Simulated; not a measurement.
Starting structure, HF put at a top Zn site (ZnS, F-43m (No. 216), (1 0 0) face):

```xyz
8
Lattice="3.7876 0.0000 0.0000 0.0000 3.7876 0.0000 0.0000 0.0000 26.2456" Properties=species:S:1:pos:R:3 pbc="T T T"
S     0.0000    1.8938    8.5000
Zn    1.8938    1.8938    9.8391
S     1.8938    0.0000   11.1783
Zn    0.0000    0.0000   12.4106
S     0.0000    1.8938   13.8884
Zn    1.8938    1.8938   15.1291
F     1.8938    1.8938   17.4291
H     2.2837    2.5345   17.9791
```

All numbers below come from DFT PBEsol, scalar-relativistic, plane waves, PAW. Cutoff 420 eV; k points 7×7×1 on the computed 8-atom cell (Γ-centred); Gaussian smearing, width 0.05 eV; no spin polarisation. The cell repeats along c with a dipole correction in the vacuum.

Atoms 1, 2, 3 (counted from 1) are held. The cell is fixed. Force threshold 0.03 eV/Å.

Q: Where does it end?

A: The energy falls by 0.300 eV in 16 steps, to:

```xyz
8
Lattice="3.7876 0.0000 0.0000 0.0000 3.7876 0.0000 0.0000 0.0000 26.2456" Properties=species:S:1:pos:R:3 pbc="T T T"
S     0.0000    1.8938    8.5000
Zn    1.8938    1.8938    9.8391
S     1.8938    0.0000   11.1783
Zn    0.0000    0.0276   12.4158
S    -0.0005    1.9183   13.8854
Zn    1.8931    1.8791   15.1182
F     1.8955    3.1822   16.7762
H     1.8945    4.1828   16.5803
```

The end is the local minimum or symmetric point that this start leads to. The slab is only 6.7 Å thick, so the energy isn't converged with thickness.

Cost: 1 run of about 5.4 core-minutes, on Intel Xeon 6975P-C (Granite Rapids) (shared hosts).